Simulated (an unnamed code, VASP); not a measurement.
**BeTe: VASP beside the unnamed code**

```
Be Te
1.0
    -3.99664    0.00000    0.00000
    -1.99832   -3.46119    0.00000
     0.00000    0.00000   13.17354
Be Te
4 4
Direct
  0.66667 0.66667 0.25022
  0.66667 0.66667 0.75022
  0.33333 0.33333 0.00022
  0.33333 0.33333 0.50022
  0.66667 0.66667 0.43728
  0.66667 0.66667 0.93728
  0.33333 0.33333 0.18728
  0.33333 0.33333 0.68728
```

Alike in both runs: task single point; functional PBE; k mesh 8 × 8 × 2; occupations gaussian, width 0.05 eV; no spin polarisation.

|  | VASP | unnamed code |
| --- | --- | --- |
| version | VASP 6.6.1 | unnamed code |
| potentials or method | VASP PAW PBE potentials, release 64 (Be, Te) | scalar-relativistic, plane waves, PAW |
| plane-wave cutoff (eV) | 520 | 420 |
| valence electrons in the cell | 32 | 72 |

VASP gave:

| Property | Result |
| --- | --- |
| gap on the k mesh at the Fermi level (eV) | 2.23 |
| least direct gap on the mesh (eV) | 2.71 |
| pressure (GPa) | 0.0 |
| largest component of the traceless stress (GPa) | 0.07 |
| rms of the force components (eV/Å) | 0.007 |

Problem. Which values does the unnamed code return?

Solution. gap on the k mesh at the Fermi level (eV): 2.25; least direct gap on the mesh (eV): 2.72; pressure (GPa): -0.2; largest component of the traceless stress (GPa): 0.07; rms of the force components (eV/Å): 0.007.

Atom by atom the forces differ by 0.001 eV/Å (rms over components). The functional is the same, so the differences come from potentials, cutoffs and numerics. The two sets of potentials don't hold the same shells in valence.

Caveats: spin-orbit coupling is left out, which moves the levels of the heavy elements. A k mesh can miss the band edges.

Time and hardware:

|  | VASP | unnamed code |
| --- | --- | --- |
| wall time | not given | 12 s |
| run on | 1 core | 2 threads |
| processor | Intel Xeon Platinum 8259CL (Skylake/Cascade Lake) | not recorded |
| launch command | `mpirun -np 1 vasp_std > vasp.out` | `dft run input.yaml --threads 2 --pin off --max-ram 2560MiB --backend cpu --events-out ev --progress --plain --runs-dir out` |

Each time is that of a single run on a host shared with other jobs, which can slow it. A run may also have computed things that aren't shown. The unnamed code was a development build. These times show the scale of the cost.
